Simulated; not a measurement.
# DyN: single point with PBE

Crystal: DyN.

```
CELL_PARAMETERS angstrom
0.00000 2.45250 2.45250
2.45250 0.00000 2.45250
2.45250 2.45250 0.00000
ATOMIC_POSITIONS crystal
Dy 0.00000 0.00000 0.00000
N 0.50000 0.50000 0.50000
```

```json
{
 "Program": "unnamed code",
 "Task": "single point",
 "Functional": "PBE",
 "Potentials or basis": "built-in PAW",
 "Cutoff": "420 eV (not typed: the program's choice for these potentials)",
 "k mesh": "8 × 8 × 8",
 "Occupations": "fermi-dirac, width 0.05 eV",
 "Spin": "collinear spin, ferromagnetic start",
 "Starting moments": "[6.2, 0.0] μB",
 "Fixed moment": "6.2 μB"
}
```

* Pressure: -5.4 GPa
* Net moment: 6.20 μB per cell
* Absolute moment: 6.20 μB per cell
* Site moments: Dy +5.34; N +0.34 μB

Wall time 2.7 s on 2 threads of Arm Neoverse N1 (shared host), peak memory 0.29 GiB.

Caveat: the magnetic or orbital state may not be the lowest; the pressure holds a Pulay correction of +0.3 GPa for the finite cutoff; the total moment is fixed, so each spin has its own Fermi level; the thresholds are loose for stress. The state reached can hang on the start; a lower one may exist.
